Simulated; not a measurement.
AlGaN₂ (P-4m2) from a database of computed structures was relaxed with 5 functionals, cell and atoms free, the symmetry of the start kept (meshes: PBE 8×8×6, r2SCAN 8×8×6, PBEsol 8×8×6, LDA 8×8×6, HSE06 6×6×4). No spin polarisation and no zero-point or thermal motion.

The HSE06 result:
Space group P-4m2 (No. 115). a = 3.137 Å, b = 3.137 Å, c = 4.420 Å, α = 90.00°, β = 90.00°, γ = 90.00°
```json
{"atom": "Al", "site": "1c", "symmetry": "-4m2", "x": "0.5000", "y": "0.5000", "z": "0.5000"}
{"atom": "Ga", "site": "1a", "symmetry": "-4m2", "x": "0.0000", "y": "0.0000", "z": "0.0000"}
{"atom": "N", "site": "2g", "symmetry": "2mm.", "x": "0.5000", "y": "0.0000", "z": "0.7393"}
```

The symmetry is P-4m2 (No. 115, tetragonal); a = 3.137 Å, c = 4.420 Å in the conventional setting, 10.87 Å³ an atom. Al has 4 N at 1.89 Å; Ga has 4 N at 1.95 Å; N has 2 Al at 1.89 Å and 2 Ga at 1.95 Å.

Q: What lattice does r2SCAN give?

A: a = 3.138 Å, c = 4.423 Å; the volume differs by +0.2 % from HSE06's. Al has 4 N at 1.89 Å; Ga has 4 N at 1.95 Å; N has 2 Al at 1.89 Å and 2 Ga at 1.95 Å.

Q: What lattice does PBE give?

A: a = 3.168 Å, c = 4.463 Å; the volume differs by +3.0 % from HSE06's. Al has 4 N at 1.91 Å; Ga has 4 N at 1.97 Å; N has 2 Al at 1.91 Å and 2 Ga at 1.97 Å.

Q: Held at the r2SCAN cell, what mean stress do LDA and PBE find, and does its sign point to their own minimum?

A: Yes. LDA -4.64 GPa, and its relaxed volume is -2.3 % from r2SCAN's; PBE +5.44 GPa, and its relaxed volume is +2.8 % from r2SCAN's. Compression counts positive, so a positive stress asks for a larger cell.

Wall time of the runs with 4 atoms in the input: LDA single point, 2.4 s; PBE band structure, 3.8 s; LDA relaxation, 12 s; PBEsol relaxation, 13 s; PBE relaxation, 14 s; r2SCAN relaxation, 19 s; HSE06 relaxation, 73 s. They ran on 2 threads of Arm Neoverse V2. Launch command: `dft run input.yaml --threads 2 --pin off --max-ram 2211MiB --backend cpu --events-out ev --progress --plain --runs-dir out`. This isn't a like-for-like benchmark. The hosts were shared, so the times are rough. The program was a development build.
